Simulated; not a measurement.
NaIrO3:

```
CELL_PARAMETERS angstrom
1.53854 -5.07206 0.00000
1.53854 5.07206 0.00000
0.00000 0.00000 7.16174
ATOMIC_POSITIONS crystal
Ir 0.50000 0.50000 0.50000
Ir 0.50000 0.50000 0.00000
Na 0.75158 0.24842 0.25000
Na 0.24842 0.75158 0.75000
O 0.11591 0.88409 0.44042
O 0.88409 0.11591 0.55958
O 0.11591 0.88409 0.05958
O 0.88409 0.11591 0.94042
O 0.42539 0.57461 0.25000
O 0.57461 0.42539 0.75000
```

The cell is a database's computed one.

* Program: an electronic-structure code
* Task: relaxation of cell and atoms
* Functional: PBEsol
* Potentials or basis: built-in PAW
* Cutoff: 420 eV (not typed: the program's choice for these potentials)
* k mesh: 7 × 7 × 3
* Occupations: fermi-dirac, width 0.05 eV
* Spin: no spin polarisation

At the start: volume 11.18 Å³/atom.

Question: Where does the relaxation end?

Answer: It ends after 9 steps and the volume is 11.21 Å³/atom (+0.3 %); space group Cmcm (No. 63, to 0.05 Å).

The path:
```
step  energy change (eV)  largest force (eV/Å)  volume (Å³)
   1              0.0000                0.4335       111.77
   2             -0.0304                0.1055       111.47
   3             -0.0309                0.0331       111.97
   4             -0.0312                0.0158       112.01
   5             -0.0315                0.0059       111.95
   6             -0.0314                0.0015       111.99
   7             -0.0326                0.0017       111.99
   8             -0.0323                0.0010       112.06
   9             -0.0327                0.0011       112.06
```

Final structure:
```
CELL_PARAMETERS angstrom
1.53443 -5.12138 0.00000
1.53443 5.12138 0.00000
0.00000 0.00000 7.13022
ATOMIC_POSITIONS crystal
Ir 0.50000 0.50000 0.50000
Ir 0.50000 0.50000 0.00000
Na 0.75147 0.24853 0.25000
Na 0.24853 0.75147 0.75000
O 0.11398 0.88602 0.44295
O 0.88602 0.11398 0.55705
O 0.11398 0.88602 0.05705
O 0.88602 0.11398 0.94295
O 0.42817 0.57183 0.25000
O 0.57183 0.42817 0.75000
```

Caveat: the plane-wave basis is chosen anew once the cell has moved, so the energies of steps on either side of that aren't comparable; the pressure holds a Pulay correction of +0.7 GPa for the finite cutoff; the PAW data sets come from PBE, with cores solved anew for the run's functional, which leaves a small shift of forces and pressure.

The PBEsol cell relaxation behind this (10 atoms in its input) took 30 s of wall time on 4 threads of Arm Neoverse V1, with a peak memory of 0.55 GiB. Command: `dft run input.yaml --threads 4 --pin off --max-ram 11264MiB --backend cpu --events-out ev --progress --plain --runs-dir out`. The host was shared, so the time is rough. The program was a development build.
